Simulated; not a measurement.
**TiRh3: the effect of target pressure**

TiRh3:

```
CELL_PARAMETERS angstrom
3.82200 0.00000 0.00000
0.00000 3.82200 0.00000
0.00000 0.00000 3.82200
ATOMIC_POSITIONS crystal
Rh 0.50000 0.50000 0.00000
Rh 0.50000 0.00000 0.50000
Rh 0.00000 0.50000 0.50000
Ti 0.00000 0.00000 0.00000
```

Alike in all runs:

* Program: an electronic-structure code
* Task: relaxation of cell and atoms
* Functional: PBEsol
* Potentials or basis: built-in PAW
* Cutoff: 420 eV (not typed: the program's choice for these potentials)
* k mesh: 7 × 7 × 7
* Occupations: fermi-dirac, width 0.05 eV
* Spin: no spin polarisation

Each run relaxes the cell or the atoms first.

Problem. One run gave: relaxed volume 12.50 Å³/atom. Which target pressure did it use?
A. 30 GPa
B. 20 GPa
C. 10 GPa
D. 5 GPa
E. 0 GPa

Solution. A.

```csv
target pressure,relaxed volume (Å³/atom)
0 GPa,13.72
2 GPa,13.62
5 GPa,13.47
10 GPa,13.24
20 GPa,12.84
30 GPa,12.50
```

Caveats: the plane-wave basis is chosen anew once the cell has moved, so the energies of steps on either side of that aren't comparable; the PAW data sets come from PBE, with cores solved anew for the run's functional, which leaves a small shift of forces and pressure.

Time and hardware: 6 timed runs behind this (PBEsol cell relaxation; inputs of 4 atoms) took 4.4 to 5.3 s of wall time each (median 4.9 s), on 2 threads of Intel Xeon 6975P-C (Granite Rapids). The hosts were shared with other jobs. The program was a development build.
